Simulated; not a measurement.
**In under changes of volume**

One of the cells (26.419 Å³/atom); the others are scaled copies at fixed shape and fractional positions:

```
In
1.0
     1.66964    0.96397    8.20746
    -1.66964    0.96397    8.20746
     0.00000   -1.92793    8.20746
In
3
Direct
  0.22199 0.22199 0.22199
  0.77801 0.77801 0.77801
  0.00000 0.00000 0.00000
```

This isn't the form of In at room conditions, which is tetragonal.

| Property | Result |
| --- | --- |
| Program | unnamed code |
| Functional | r2SCAN |
| Potentials or basis | all-electron LAPW, scalar-relativistic |
| Cutoff | 154 eV (chosen from the basis error) |
| Basis error allowed | 0.002 eV/atom |
| k mesh | 9 × 9 × 9 |
| Occupations | fermi-dirac, width 0.05 eV |
| Spin | no spin polarisation |

| volume (Å³/atom) | energy over the lowest point (meV/atom) | pressure (GPa) | largest force (eV/Å) |
| --- | --- | --- | --- |
| 24.834 | ? | ? | ? |
| 25.363 | 6.03 | 1.9 | 0.005 |
| 25.891 | 1.51 | 0.9 | 0.005 |
| 26.419 | 0.00 | 0.0 | 0.013 |
| 26.948 | 1.13 | -0.7 | 0.021 |
| 27.476 | 4.66 | -1.4 | 0.028 |
| 28.005 | 10.32 | -2.0 | 0.034 |

Task: What does the run at 24.834 Å³/atom give?

Result: Energy over the lowest point 13.97 meV/atom; pressure 2.9 GPa; largest force 0.015 eV/Å.

Worked out: A Birch-Murnaghan fit of order 3 (a polynomial in V^(-2/3)) to the other rows has its minimum at 26.45 Å³/atom with B0 = V·E''(V) = 40 GPa and B' = 4.7 at fixed shape and positions, which overstates the stiffness. It gives 13.91 meV/atom at 24.834 Å³/atom, against the run's 13.97, and -dE/dV = 2.9 GPa, against 2.9.

Energies are extrapolated to zero smearing.

Cost: 7 timed runs behind this (r2SCAN single point; inputs of 3 atoms) took 20 to 24 s of wall time each (median 22 s), on 2 threads of Arm Neoverse V2. Launch command: `dft run input.yaml --threads 2 --pin off --max-ram 8192MiB --backend cpu --events-out ev --progress --plain --runs-dir out`. The hosts were shared, and the program was a development build.
